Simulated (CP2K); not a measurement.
Runs of CP2K 2026.2 on CaSe. It takes space group F-43m (No. 216, cubic). The conventional cell has a = 6.600 Å, b = 6.600 Å, c = 6.600 Å, α = 90.00°, β = 90.00°, γ = 90.00°. Around Se (site symmetry -43m) lie 4 Ca at 2.86 Å. Ca (site symmetry -43m) is surrounded by 4 Se at 2.86 Å. The cell comes from a database or a generator and needn't be the stable form of this composition.

```csv
task,level,potentials or basis,cell,smearing,k points reduced by the point group,NGRIDS,shape of the broadening,broadening of the DOS (eV),step of the DOS (eV),gap on the mesh (eV),pressure (GPa)
single point,RPBE,"POTENTIAL_UZH Se GTH-PBE-q6, Ca GTH-PBE-q10; TZVP-MOLOPT-PBE-GTH basis",as given,gaussian 0.05 eV,yes,5,-,-,-,3.32,1.1
single point,PBE,"POTENTIAL_UZH Se GTH-PBE-q6, Ca GTH-PBE-q10; TZVP-MOLOPT-PBE-GTH basis",as given,gaussian 0.02 eV,yes,5,-,-,-,3.10,0.0
single point,PBE,"POTENTIAL_UZH Se GTH-PBE-q6, Ca GTH-PBE-q10; TZVP-MOLOPT-PBE-GTH basis",as given,gaussian 0.05 eV,yes,5,-,-,-,3.10,0.0
density of states,LDA,"GTH_POTENTIALS Se GTH-PADE-q6, Ca GTH-PADE-q10; TZVP-MOLOPT-PBE-GTH basis",as given,fermi-dirac 0.02 eV,yes,5,LORENTZIAN,0.15 eV,0.05 eV,(a),-2.5
relaxation of cell and atoms,BLYP+D4,"GTH_POTENTIALS Se GTH-BLYP-q6, Ca GTH-BLYP-q10; TZVP-MOLOPT-PBE-GTH basis",relaxed,gaussian 0.05 eV,-,4,-,-,-,(b),0.0
```

Alike in all rows: no spin polarisation; k mesh 7 × 7 × 7.

**Question.** Fill in the values left out.

**Answer.** (a) 2.84; (b) 3.34.

Caveats: an odd mesh through Γ misses points on the zone boundary, where band edges often lie; the basis of atomic orbitals isn't converged, which shifts pressures, moduli and gaps; the potentials were made for another functional, which shifts forces and pressure (some runs); the printed path begins after the first move (some runs); the run breaks the cell's symmetry a little (some runs).

A k mesh can miss the band edges, and the runs leave out spin-orbit coupling on Se.

Time and hardware: 5 timed runs behind this (inputs of 2 atoms) needed 16 to 57 s of wall time each (median 16 s), on one thread of Arm Neoverse V1. Among them: RPBE single point, 16 s; PBE single point (2 runs), 16 s each; BLYP+D4 cell relaxation, 57 s. Launch command of the longest: `OMP_NUM_THREADS=1 cp2k.psmp -i case_vcrelax.inp -o case_vcrelax.out`. This isn't a like-for-like benchmark. The hosts were shared with other jobs, which can slow a run.
